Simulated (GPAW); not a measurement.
Si:

```
Si
1.0
     2.62054    0.00000    0.00000
    -1.31027    2.26946    0.00000
     0.00000    0.00000    2.46635
Si
1
Direct
  0.00000 0.00000 0.00000
```

This isn't the form of Si at room conditions, which is diamond.

* Program: GPAW 26.7.0
* Task: relaxation of cell and atoms
* Functional: RPBE
* Dispersion: D4
* Potentials or basis: the program's PAW data sets (release 1.2.1) made for this functional
* Cutoff: 600 eV
* Basis: pw
* k mesh: 12 × 12 × 11
* Occupations: fermi-dirac, width 0.05 eV
* Spin: no spin polarisation

At the start: pressure -4.3 GPa; volume 14.67 Å³/atom.

Q: How do energy, volume and symmetry change on relaxing?

A: Over 9 steps the energy falls by 9.2 meV/atom and the volume is 14.15 Å³/atom (-3.5 %); space group P6/mmm (No. 191, to 0.05 Å).

The path:
```tsv
step	energy change (eV)	largest force (eV/Å)	pressure (GPa)	volume (Å³)
1	0.0000	0.0000	-4.30	14.67
2	-0.0049	0.0000	-2.99	14.50
3	-0.0090	0.0000	-0.61	14.21
4	-0.0074	0.0000	2.20	13.91
5	-0.0077	0.0000	2.00	13.93
6	-0.0082	0.0000	1.63	13.97
7	-0.0088	0.0000	1.11	14.02
8	-0.0092	0.0000	0.51	14.08
9	-0.0092	0.0000	-0.11	14.15
```

Final structure:
```
CELL_PARAMETERS angstrom
2.57921 0.00000 0.00000
-1.28961 2.23366 0.00000
0.00000 0.00000 2.45675
ATOMIC_POSITIONS crystal
Si 0.00000 0.00000 0.00000
```

Caveat: the real-space grid changes only in steps as the cell moves; pairwise dispersion overbinds metals, which lowers pressure and volume.

Timing: the RPBE+D4 cell relaxation behind this needed 50 s (wall time) on one thread of Arm Neoverse V2. The host was shared with other jobs, which can slow a run.
